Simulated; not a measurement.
**BeO: one crystal by all-electron and frozen-core methods**

The same cell of BeO is computed with all-electron LAPW, PAW with frozen cores and all-electron PAW on datasets made for the crystal, to set the results side by side.

Computed with an electronic-structure code (DFT LDA, scalar-relativistic, unless a step's input says otherwise).

**What was measured.**

From “Electronic structure of alkaline earth and post-transition metal oxides”, 2009, arxiv:0908.1581, for a bulk crystal of BeO: band gap 10.6 eV.

The results are compared with them further down.

## (1) The structure to begin with

The structure is hexagonal, space group P6_3mc (No. 186). Conventional cell: a = 2.694 Å, b = 2.694 Å, c = 4.393 Å, α = 90.00°, β = 90.00°, γ = 120.00°. Be (site symmetry 3m) is surrounded by 4 O at 1.65 Å. O (site symmetry 3m) is surrounded by 4 Be at 1.65 Å.

Structure file:

```cif
data_structure
_symmetry_space_group_name_H-M 'P6_3mc'
_symmetry_Int_Tables_number 186
_cell_length_a 2.6940
_cell_length_b 2.6940
_cell_length_c 4.3930
_cell_angle_alpha 90.000
_cell_angle_beta 90.000
_cell_angle_gamma 120.000
_cell_volume 27.61
loop_
_atom_site_label
_atom_site_type_symbol
_atom_site_symmetry_multiplicity
_atom_site_Wyckoff_symbol
_atom_site_fract_x
_atom_site_fract_y
_atom_site_fract_z
_atom_site_occupancy
Be1 Be 2 b 0.33333 0.66667 0.50000 1
O1 O 2 b 0.33333 0.66667 0.87500 1
```

The file gives the conventional cell by its symmetry; the runs use the cell typed in the input.

The cell comes from a crystallographic database entry that wasn't checked; take it as a given geometry, which may be far from equilibrium.

Atoms are numbered in the order of the input: Be1, Be2, O3, O4.

## (2) All-electron LAPW

File input.yaml:

```yaml
crystal:
  lattice:
    - [2.694, 0.0, 0.0]
    - [-1.347, 2.3330724378, 0.0]
    - [0.0, 0.0, 4.393]
  atoms:
    - { symbol: Be, position: [0.3333333333, 0.6666666667, 0.5] }
    - { symbol: Be, position: [0.6666666667, 0.3333333333, 0.0] }
    - { symbol: O, position: [0.3333333333, 0.6666666667, 0.875] }
    - { symbol: O, position: [0.6666666667, 0.3333333333, 0.375] }
kpoints:
  mp_grid: { grid: [10, 10, 6] }
  band_path:
    path:
      - [0.0, 0.0, 0.0]
      - [0.5, 0.0, 0.0]
      - [0.3333333333, 0.3333333333, 0.0]
      - [0.0, 0.0, 0.0]
      - [0.0, 0.0, 0.5]
      - [0.5, 0.0, 0.5]
      - [0.3333333333, 0.3333333333, 0.5]
      - [0.0, 0.0, 0.5]
      - [0.5, 0.0, 0.5]
    npoints: 14
scf:
  occupations: { method: fermi_dirac, width: 0.01 }
hamiltonian:
  xc: lda
  pseudopotentials: { kind: all_electron, lapw: { basis_error: 0.001 } }
output:
  forces: true
  stress: true
  eigenvalues: true
  fatbands: true
  populations: true
  dos: { projected: true, de: 0.2, e_range: [-14, 8] }
```

On the command line:

```sh
$ dft run input.yaml --threads 1 --pin off --max-ram 4096MiB --backend cpu --events-out ev --progress --plain --runs-dir out
```

Log, shortened:

```text
Be: projections on atomic orbitals take those of the free atom 1s2 2s2, of charge +0.00 (hamiltonian.pseudopotentials.projection_atoms)
O: projections on atomic orbitals take those of the free atom 1s2 2s2 2p4, of charge +0.00 (hamiltonian.pseudopotentials.projection_atoms)
LAPW: plane waves up to 10.468 Å⁻¹, error target 1.0e-3 eV per atom; small_component_spin mean_spin; Be in spheres of 0.750 Å, 4 of its electrons in bands, Dirac shells []; O in spheres of 0.898 Å, 8 of its electrons in bands, Dirac shells []
[...]
Pseudopotentials: kind: all_electron
Pseudopotential: Be, LAPW, valence charge 4, Koelling and Harmon's equation, gaussian nucleus
Pseudopotential: O, LAPW, valence charge 8, Koelling and Harmon's equation, gaussian nucleus
Functional definition: SPW92
[...]
Crystal: 4 atoms, lattice volume = 27.611 Å³
Basis set: ecut = 417.5210768649623 eV, 549 PW (Γ), exchange–correlation at level 2
Bands: 16, of which v1, the nominal top of the filled ones, is band 12 counted from 1 (11 counted from 0)
Symmetry: 12 space group operations
Space group: P63mc (ITA 186), of the structure as read, at distance tolerance 3.0e-5 Å
k-points: 56 of 600 (time reversal used)
[...]
SCF iter   1: F=—  HF=-4876.107208 eV  |F-HF|=—  |Δ(HF+E_count)|=         —  Δρ=1.26e-1  dr2=3.94e0  ethr=1.64e-2  ⟨swp⟩=2.0  Hψ=6773  notcnv=0
[...]
SCF iter   6: F=-4873.846970 eV  HF=-4873.846970 eV  |F-HF|=3.89e-9  |Δ(HF+E_count)|=   2.60e-6  Δρ=1.42e-5  dr2=3.37e-8  ethr=1.87e-8  ⟨swp⟩=2.4  Hψ=2533  notcnv=0
[...]
NSCF: frozen V_eff on 113 k-points
SCF converged after 6 iterations
Free energy (F): -4873.846970 eV
[...]
E sigma→0 (E₀):  -4873.846970 eV
Fermi energy:    9.711561 eV
[...]
--- Forces (eV/Å), atoms counted from 1 ---
  atom   1  Be     0.00000000     0.00000000    -0.10193082
  atom   2  Be     0.00000000    -0.00000000    -0.10193082
  atom   3  O      0.00000000     0.00000000     0.10191980
  atom   4  O      0.00000000    -0.00000000     0.10191980
[...]
--- Stress (GPa, compression-positive) ---
       -7.652358       0.000000       0.000000
        0.000000      -7.652358      -0.000000
        0.000000      -0.000000      -8.419787
  P = ⅓ Tr σ = -7.9082 GPa (-79.082 kbar)
--- Band table (eV; the first three rows and the last of 56) ---
  k-point 0: bands = ["-493.3941", "-493.3941", "-88.9732", "-88.9703", "-12.5072", "-10.6715", "-0.3920", "4.9505", "4.9505", "5.8759", "5.9329", "5.9329", "13.4832", "17.4185", "19.9603", "19.9603"]
[...]
--- Löwdin populations: 4 sites ---
  site symbol       q [e]
     0     Be      2.4697
     1     Be      2.4697
     2      O      9.3027
     3      O      9.3027
  spilling = 0.018971 (of n_electrons = 24.000000)
```

Wall time 33 s (1 thread of Arm Neoverse V1, shared host); peak memory 0.31 GiB.

This run gives: pressure -7.91 GPa; gap 7.55 eV, direct at Γ; largest force 0.102 eV/Å.

At the corners of the path (eV, zero at the valence-band top):

| point | band 9 | band 10 | band 11 | band 12 | band 13 | band 14 | band 15 |
| --- | --- | --- | --- | --- | --- | --- | --- |
| Γ | -0.98 | -0.06 | 0.00 | 0.00 | 7.55 | 11.49 | 14.03 |
| M | -3.42 | -2.65 | -2.04 | -0.91 | 9.49 | 9.99 | 13.27 |
| K | -3.72 | -2.93 | -2.43 | -2.43 | 8.74 | 12.61 | 14.27 |
| Γ | -0.98 | -0.06 | 0.00 | 0.00 | 7.55 | 11.49 | 14.03 |
| A | -0.51 | -0.51 | -0.51 | -0.51 | 9.73 | 9.73 | 14.38 |
| L | -1.86 | -1.86 | -1.79 | -1.79 | 8.80 | 8.80 | 14.37 |
| H | -4.42 | -4.42 | -1.34 | -1.34 | 11.33 | 11.33 | 11.92 |
| A | -0.51 | -0.51 | -0.51 | -0.51 | 9.73 | 9.73 | 14.38 |
| L | -1.86 | -1.86 | -1.79 | -1.79 | 8.80 | 8.80 | 14.37 |

States per cell in windows of 1 eV (zero at the valence-band top; grid of 0.20 eV, so sharp peaks spill over the borders):

| from | to | total | O 2p | Be 2s |
| --- | --- | --- | --- | --- |
| -10 | -9 | 0.00 | 0.00 | 0.00 |
| -9 | -8 | 0.00 | 0.00 | 0.00 |
| -8 | -7 | 0.00 | 0.00 | 0.00 |
| -7 | -6 | 0.03 | 0.03 | 0.00 |
| -6 | -5 | 1.67 | 1.46 | 0.13 |
| -5 | -4 | 1.60 | 1.37 | 0.14 |
| -4 | -3 | 1.59 | 1.41 | 0.09 |
| -3 | -2 | 2.47 | 2.29 | 0.06 |
| -2 | -1 | 3.54 | 3.37 | 0.02 |
| -1 | 0 | 1.09 | 1.06 | 0.00 |
| 0 | 1 | 0.00 | 0.00 | 0.00 |
| 1 | 2 | 0.00 | 0.00 | 0.00 |
| 2 | 3 | 0.00 | 0.00 | 0.00 |
| 3 | 4 | 0.00 | 0.00 | 0.00 |
| 4 | 5 | 0.00 | 0.00 | 0.00 |
| 5 | 6 | 0.00 | 0.00 | 0.00 |
| 6 | 7 | 0.00 | 0.00 | 0.00 |
| 7 | 8 | 0.02 | 0.00 | 0.01 |
| 8 | 9 | 0.39 | 0.02 | 0.13 |
| 9 | 10 | 1.94 | 0.10 | 0.40 |

## (3) PAW with frozen cores

input.yaml: that of step 2 with these lines changed.

```diff
@@ -28,3 +28,3 @@
   xc: lda
-  pseudopotentials: { kind: all_electron, lapw: { basis_error: 0.001 } }
+  pseudopotentials: { kind: paw }
 output:
@@ -33,4 +33,9 @@
   eigenvalues: true
-  fatbands: true
+  efg: { contact_densities: true }
   populations: true
+  bader: true
   dos: { projected: true, de: 0.2, e_range: [-14, 8] }
+  write_density: true
+  write_potential: true
+  elf: true
+  volumetric_format: npy
```

On the command line:

```sh
$ dft run input.yaml --threads 1 --pin off --max-ram 4096MiB --backend cpu --events-out ev --progress --plain --runs-dir out
```

Log, shortened:

```text
[...]
Pseudopotentials: kind: paw
Pseudopotential: Be, paw, valence charge 2, recommended cutoff 420 eV (normal)
Pseudopotential: O, paw, valence charge 6, recommended cutoff 420 eV (normal)
[... 1 set-up line as earlier in the session ...]
[...]
Crystal: 4 atoms, lattice volume = 27.611 Å³
Basis set: ecut = 420 eV, 549 PW (Γ)
Bands: 12, of which v1, the nominal top of the filled ones, is band 8 counted from 1 (7 counted from 0)
[... 2 set-up lines as earlier in the session ...]
k-points: 56 of 600 (time reversal used)
[...]
SCF iter   1: F=—  HF=-1293.517099 eV  |F-HF|=—  |Δ(HF+E_count)|=         —  Δρ=1.55e-2  dr2=5.65e-2  ethr=1.77e-3  ⟨swp⟩=6.2  Hψ=4250  notcnv=0
[...]
  atom   3  O      0.00000000    -0.00000000     0.10191418
  atom   4  O      0.00000000     0.00000000     0.10191418
[...]
--- Stress (GPa, compression-positive) ---
       -7.686633       0.000000      -0.000000
        0.000000      -7.686633       0.000000
       -0.000000       0.000000      -8.465312
  P = ⅓ Tr σ = -7.9462 GPa (-79.462 kbar)
--- Band table (eV; the first three rows and the last of 56) ---
  k-point 0: bands = ["-12.8467", "-11.0074", "-0.7260", "4.6147", "4.6147", "5.5390", "5.5972", "5.5972", "13.1431", "17.0864", "19.6330", "19.6330"]
[...]
--- Löwdin populations: 4 sites ---
  site symbol       q [e]
     0     Be      0.4521
     1     Be      0.4521
     2      O      7.3200
     3      O      7.3200
  spilling = 0.028489 (of n_electrons = 16.000000)
--- Bader charges: 4 sites ---
  site symbol  charge [e]  shift [e]
     0     Be      1.7187     0.0004
     1     Be      1.7187     0.0004
     2      O     -1.7187     0.0004
     3      O     -1.7187     0.0004
  estimated error of the sums over rays = 3.4e-4 e
```

Wall time 33 s (1 thread of Arm Neoverse V1, shared host); peak memory 0.3 GiB.

In short: pressure -7.95 GPa; gap 7.55 eV, direct at Γ; largest force 0.102 eV/Å.

| atom | Bader charge (e) | basin volume (Å³) |
| --- | --- | --- |
| Be1 | +1.72 | 1.44 |
| O3 | -1.72 | 12.37 |

Density in the ac plane at y = 0.333 (fractional), which holds Be and O.

Values in e/Å³, 12 rows by 8 columns:
```
0.56 0.78 0.74 0.51 0.31 0.17 0.19 0.35
0.49 0.72 0.68 0.44 0.25 0.17 0.18 0.28
0.28 0.39 0.37 0.25 0.15 0.11 0.12 0.17
0.16 0.19 0.18 0.15 0.13 0.13 0.13 0.13
0.18 0.14 0.15 0.21 0.33 0.45 0.42 0.29
0.36 0.19 0.23 0.50 1.20 2.19 1.91 0.91
0.57 0.24 0.30 0.91 3.26 6.36 5.59 2.22
0.49 0.20 0.25 0.82 3.11 6.29 5.49 2.09
0.28 0.13 0.16 0.42 1.26 2.55 2.19 0.90
0.16 0.10 0.11 0.21 0.43 0.68 0.62 0.34
0.18 0.18 0.18 0.19 0.22 0.23 0.23 0.21
0.36 0.43 0.42 0.34 0.23 0.08 0.12 0.27
```
Columns run along a and rows up along c, over one cell in 8 and 12 even steps from the bottom left corner. Atoms in the plane (fractional): Be at (0.67, 0.00), O at (0.67, 0.37).

ELF in the same plane.

Ten even steps from ' ' (0.00) to '@' (0.86):
```
##%%%%%%%%##++::        --**
%%%%%%%%%%##**--      ..==**
##%%%%%%####++--..    ..--**
**######**++==::..    ..::==
==++****++==::..        ..::
::--====--::..            ..
....::::..................  
............::--========--::
--..  ..::==**##%%%%%%####++
**--....==##%%@@@@@@@@@@@@%%
##==....++%%@@@@%%####@@@@@@
%%==..::++%%@@@@**====##@@@@
##--....++%%@@@@**====##@@@@
**::....==##@@@@%%####%%@@%%
==..    ::++%%@@@@@@@@@@@@##
::      ..--**%%@@@@@@@@##++
..        ..--++##%%%%**==::
................::::::::....
--========--..            ::
**######**++--..        ..==
```
Columns run along a and rows up along c, over one cell in 14 and 20 even steps from the bottom left corner. Atoms in the plane (fractional): Be at (0.67, 0.00), O at (0.67, 0.37).

Both are smooth fields of the valence electrons: close to the nuclei they are not physical.

The highest ELF values outside the cores: 0.87 on the O–Be line, 0.7 Å from O.

## (4) All-electron PAW on datasets made for the crystal

input.yaml: that of step 3 with these lines changed.

```diff
@@ -23,3 +23,3 @@
       - [0.5, 0.0, 0.5]
-    npoints: 14
+    npoints: 8
 scf:
@@ -28,3 +28,3 @@
   xc: lda
-  pseudopotentials: { kind: paw }
+  pseudopotentials: { kind: all_electron, datasets: crystal }
 output:
@@ -34,8 +34 @@
   efg: { contact_densities: true }
-  populations: true
-  bader: true
-  dos: { projected: true, de: 0.2, e_range: [-14, 8] }
-  write_density: true
-  write_potential: true
-  elf: true
-  volumetric_format: npy
```

On the command line:

```sh
$ dft run input.yaml --threads 1 --pin off --max-ram 4096MiB --backend cpu --events-out ev --progress --plain --runs-dir out
```

Log, shortened:

```text
[...]
[... 1 set-up line as earlier in the session ...]
Pseudopotential: Be, paw, valence charge 4, recommended cutoff 500 eV (normal), Koelling and Harmon's equation, gaussian nucleus
Pseudopotential: O, paw, valence charge 6, recommended cutoff 500 eV (normal), Koelling and Harmon's equation, gaussian nucleus
[... 1 set-up line as earlier in the session ...]
[...]
Crystal: 4 atoms, lattice volume = 27.611 Å³
Basis set: ecut = 500 eV, 701 PW (Γ)
Bands: 12, of which v1, the nominal top of the filled ones, is band 8 counted from 1 (7 counted from 0)
[... 2 set-up lines as earlier in the session ...]
k-points: 56 of 600 (time reversal used)
[...]
SCF iter   1: F=—  HF=-4875.839783 eV  |F-HF|=—  |Δ(HF+E_count)|=         —  Δρ=1.63e-1  dr2=6.53e0  ethr=4.12e-2  ⟨swp⟩=2.0  Hψ=4177  notcnv=0
[...]
       -0.000000       0.000000      -8.422076
  P = ⅓ Tr σ = -7.9101 GPa (-79.101 kbar)
  It holds what live shells' own plane waves past their cutoff add
--- PAW observables at the nuclei: V_zz in 10²¹ V/m², potentials from the cell's mean, atoms counted from 1 ---
  atom   1  Be V_zz =    -0.002709   η = 0.0000   by run symmetry: allowed
            electrostatic potential = -241.886122 V   contact ρ = 232.336977 e/Å³
  atom   2  Be V_zz =    -0.002709   η = 0.0000   by run symmetry: allowed
            electrostatic potential = -241.886122 V   contact ρ = 232.336977 e/Å³
  atom   3  O  V_zz =    +0.234815   η = 0.0000   by run symmetry: allowed
            electrostatic potential = -620.033045 V   contact ρ = 2121.762538 e/Å³
  atom   4  O  V_zz =    +0.234815   η = 0.0000   by run symmetry: allowed
            electrostatic potential = -620.033045 V   contact ρ = 2121.762538 e/Å³
--- Band table (eV; the first three rows and the last of 56) ---
  k-point 0: bands = ["-12.5072", "-10.6714", "-0.3920", "4.9505", "4.9505", "5.8759", "5.9329", "5.9329", "13.4832", "17.4185"]
[...]
```

Wall time 19 s (1 thread of Arm Neoverse V1, shared host); peak memory 0.51 GiB.

Read from it: pressure -7.91 GPa; gap 7.55 eV, direct at Γ; largest force 0.102 eV/Å; Vzz Be1 0 (by symmetry or below 0.004), O3 0.23 (η = 0.00) (10²¹ V/m²).

| atom | contact density (e/Å³) |
| --- | --- |
| Be1 | 232.337 |
| O3 | 2121.763 |

## (5) Side by side

Highest filled and lowest empty level at the labelled points (eV from each run's valence-band top):

| point | LAPW top | LAPW bottom | PAW top | PAW bottom | crystal datasets top | crystal datasets bottom |
| --- | --- | --- | --- | --- | --- | --- |
| Γ | 0.00 | 7.55 | 0.00 | 7.55 | 0.00 | 7.55 |
| M | -0.91 | 9.49 | -0.91 | 9.50 | -0.91 | 9.49 |
| K | -2.43 | 8.74 | -2.43 | 8.75 | -2.43 | 8.74 |
| Γ | 0.00 | 7.55 | 0.00 | 7.55 | 0.00 | 7.55 |
| A | -0.51 | 9.73 | -0.51 | 9.73 | -0.51 | 9.73 |
| L | -1.79 | 8.80 | -1.79 | 8.80 | -1.79 | 8.80 |
| H | -1.34 | 11.33 | -1.34 | 11.33 | -1.34 | 11.33 |
| A | -0.51 | 9.73 | -0.51 | 9.73 | -0.51 | 9.73 |
| L | -1.79 | 8.80 | -1.79 | 8.80 | -1.79 | 8.80 |

| method | pressure (GPa) | gap (eV) | largest force (eV/Å) | Vzz O3 (10²¹ V/m²) | SCF cycles |
| --- | --- | --- | --- | --- | --- |
| LAPW | -7.91 | 7.55 | 0.102 | – | 6 |
| PAW | -7.95 | 7.55 | 0.102 | – | 6 |
| crystal datasets | -7.91 | 7.55 | 0.102 | 0.23 | 7 |

## (6) Summary of results

| quantity | value |
| --- | --- |
| pressure | LAPW -7.91, PAW -7.95, crystal datasets -7.91 GPa |
| gap (LAPW) | 7.55 eV, direct at Γ |
| largest force | LAPW 0.102, PAW 0.102, crystal datasets 0.102 eV/Å |
| Bader charges (PAW) | Be1 +1.72, O3 -1.72 e |
| highest ELF (PAW) | 0.87, 0.71 Å from O |

At this geometry the cell is under tension of 7.9 GPa, so it would shrink if let go. The gap is 7.55 eV, direct at Γ. It is the Kohn-Sham gap of a semilocal functional. Measured gap of BeO: 10.6 eV (quoted in “Electronic structure of alkaline earth and post-transition metal oxides”, 2009, arxiv:0908.1581). This calculation gives 7.55 eV (-28.8 %). Semilocal functionals fall short of gaps. The calculation has no temperature and no excitons. The top eV of the valence band is mostly O 2p (100 % of the projected weight). The projection holds only the atomic shells that the datasets carry (Be 2s, O 2s, O 2p in this range). In pressure, PAW differs from LAPW by -0.04 GPa and less than 0.01 eV in the gap. The forces differ by at most 1 meV/Å in a component, on a largest force of 0.102 eV/Å.
